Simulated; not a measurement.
**NbRu3: convergence with xc grid**

Input of the first run (xc grid 1); the others differ in this setting and in those tied to it:

The input input.yaml:

```yaml
crystal:
  lattice:
    - [3.88511099, 0.0, 0.0]
    - [0.0, 3.88511099, 0.0]
    - [0.0, 0.0, 3.88511099]
  atoms:
    - { symbol: Ru, position: [0.497998, -0.000765, 0.498319] }
    - { symbol: Ru, position: [0.505264, 0.507505, -0.010557] }
    - { symbol: Ru, position: [-0.005908, 0.497487, 0.489513] }
    - { symbol: Nb, position: [0.001305, -0.022478, -0.003036] }
hamiltonian:
  xc: r2scan
  pseudopotentials: { kind: nc, accuracy: standard }
kpoints:
  mp_grid: { grid: [5, 5, 5] }
scf:
  occupations: { method: methfessel_paxton, width: 0.05 }
output:
  forces: true
  stress: true
  eigenvalues: true
basis:
  xc_grid: 1
```

Potentials or basis: PseudoDojo standard (PBE files).

Run with:

```bash
$ dft run input.yaml --threads 2 --pin off --max-ram 5632MiB --backend cpu --events-out ev --progress --plain --runs-dir out
```

The cell isn't the ideal one: atoms moved at random, drawn with an rms of 0.05 Å.

The cell comes from a database or a generator and needn't be the stable form of this composition.

Hardware: 2 threads of Arm Neoverse V1, on a shared host.

| xc grid | energy less the tightest run, at zero smearing (meV/atom) | SCF cycles | CPU time (s) | peak memory (GiB) |
| --- | --- | --- | --- | --- |
| 1 | 0.00 | 11 | 95 | 0.59 |
| 2 | 0.00 | 11 | 95 | 0.61 |
| 3 | 0.00 | 11 | 99 | 0.67 |
| 4 | 0.00 | 11 | 100 | 0.78 |
| 5 | 0.00 | 11 | 110 | 0.98 |

Against the tightest run, the energy stays within 1 meV/atom from 1 on. The tightest run that finished is the yardstick and may itself not be fully converged.

Caveat, for the tightest run too: the meta-GGA runs on potentials made for a GGA.
